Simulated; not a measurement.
Input, command and steps of a relaxation.

```yaml
crystal:
  lattice:
    - [3.1194020556, 0.0, 0.0]
    - [-1.5597010278, 2.7014814247, 0.0]
    - [0.0, 0.0, 5.2541763709]
  atoms:
    - { symbol: Al, position: [0.0, 0.0, 0.9980116112] }
    - { symbol: Ga, position: [0.6666666667, 0.3333333333, 0.4955986821] }
    - { symbol: "N", position: [0.6666666667, 0.3333333333, 0.1144348413] }
    - { symbol: "N", position: [0.0, 0.0, 0.6283548755] }
basis:
  ecutwfc: 420
kpoints:
  mp_grid: { grid: [12, 12, 6] }
hamiltonian:
  xc: lda
scf:
  occupations: { method: gaussian, width: 0.02 }
output:
  forces: true
  stress: true
  eigenvalues: true
relax:
  adjacent_minimum: "off"
  f_tol: 0.008
  max_steps: 40
```

```bash
dft run input.yaml --threads 1 --pin off --max-ram 2560MiB --backend cpu --events-out ev --progress --plain --runs-dir out
```

Computed with an electronic-structure code, DFT LDA, scalar-relativistic, plane waves, PAW.

Of 8 frames 8 are shown, positions in Å and forces in eV/Å; the SCF threshold varies from step to step. The mark taken_back stands on steps that the optimiser undid.

```xyz
4
Lattice="3.1194 0.0000 0.0000 -1.5597 2.7015 0.0000 0.0000 0.0000 5.2542" Properties=species:S:1:pos:R:3:forces:R:3 pbc="T T T" step=1 free_energy_over_end_meV_per_atom=0.37
Al    0.0000    0.0000    5.2437    0.0000    0.0000   -0.1389
Ga    1.5597    0.9005    2.6040    0.0000    0.0000   -0.1109
N     1.5597    0.9005    0.6013    0.0000    0.0000    0.1154
N     0.0000    0.0000    3.3015    0.0000    0.0000    0.1343
4
Lattice="3.1194 0.0000 0.0000 -1.5597 2.7015 0.0000 0.0000 0.0000 5.2542" Properties=species:S:1:pos:R:3:forces:R:3 pbc="T T T" step=2 free_energy_over_end_meV_per_atom=0.21
Al    0.0000    0.0000    5.2420    0.0000    0.0000   -0.1012
Ga    1.5597    0.9005    2.6026    0.0000    0.0000   -0.0848
N     1.5597    0.9005    0.6028    0.0000    0.0000    0.0852
N     0.0000    0.0000    3.3030    0.0000    0.0000    0.1009
4
Lattice="3.1194 0.0000 0.0000 -1.5597 2.7015 0.0000 0.0000 0.0000 5.2542" Properties=species:S:1:pos:R:3:forces:R:3 pbc="T T T" step=3 free_energy_over_end_meV_per_atom=0.00
Al    0.0000    0.0000    5.2378    0.0000    0.0000   -0.0082
Ga    1.5597    0.9005    2.5977    0.0000    0.0000    0.0144
N     1.5597    0.9005    0.6073    0.0000    0.0000   -0.0026
N     0.0000    0.0000    3.3076    0.0000    0.0000   -0.0036
4
Lattice="3.1194 0.0000 0.0000 -1.5597 2.7015 0.0000 0.0000 0.0000 5.2542" Properties=species:S:1:pos:R:3:forces:R:3 pbc="T T T" step=4 free_energy_over_end_meV_per_atom=0.00 taken_back
Al    0.0000    0.0000    5.2368    0.0000    0.0000    0.0191
Ga    1.5597    0.9005    2.5990    0.0000    0.0000   -0.0179
N     1.5597    0.9005    0.6067    0.0000    0.0000    0.0076
N     0.0000    0.0000    3.3078    0.0000    0.0000   -0.0088
4
Lattice="3.1194 0.0000 0.0000 -1.5597 2.7015 0.0000 0.0000 0.0000 5.2542" Properties=species:S:1:pos:R:3:forces:R:3 pbc="T T T" step=5 free_energy_over_end_meV_per_atom=0.00
Al    0.0000    0.0000    5.2378    0.0000    0.0000   -0.0082
Ga    1.5597    0.9005    2.5977    0.0000    0.0000    0.0143
N     1.5597    0.9005    0.6073    0.0000    0.0000   -0.0025
N     0.0000    0.0000    3.3076    0.0000    0.0000   -0.0036
4
Lattice="3.1194 0.0000 0.0000 -1.5597 2.7015 0.0000 0.0000 0.0000 5.2542" Properties=species:S:1:pos:R:3:forces:R:3 pbc="T T T" step=6 free_energy_over_end_meV_per_atom=0.00 taken_back
Al    0.0000    0.0000    5.2368    0.0000    0.0000    0.0190
Ga    1.5597    0.9005    2.5990    0.0000    0.0000   -0.0178
N     1.5597    0.9005    0.6067    0.0000    0.0000    0.0075
N     0.0000    0.0000    3.3078    0.0000    0.0000   -0.0087
4
Lattice="3.1194 0.0000 0.0000 -1.5597 2.7015 0.0000 0.0000 0.0000 5.2542" Properties=species:S:1:pos:R:3:forces:R:3 pbc="T T T" step=7 free_energy_over_end_meV_per_atom=0.00
Al    0.0000    0.0000    5.2374    0.0000    0.0000    0.0028
Ga    1.5597    0.9005    2.5984    0.0000    0.0000   -0.0028
N     1.5597    0.9005    0.6075    0.0000    0.0000   -0.0086
N     0.0000    0.0000    3.3071    0.0000    0.0000    0.0086
4
Lattice="3.1194 0.0000 0.0000 -1.5597 2.7015 0.0000 0.0000 0.0000 5.2542" Properties=species:S:1:pos:R:3:forces:R:3 pbc="T T T" step=8 free_energy_over_end_meV_per_atom=0.00
Al    0.0000    0.0000    5.2375    0.0000    0.0000    0.0000
Ga    1.5597    0.9005    2.5983    0.0000    0.0000    0.0000
N     1.5597    0.9005    0.6072    0.0000    0.0000    0.0000
N     0.0000    0.0000    3.3074    0.0000    0.0000    0.0000
```

It took 60 s on 1 thread of Arm Neoverse V1, with other jobs on the host, peak memory 0.38 GiB.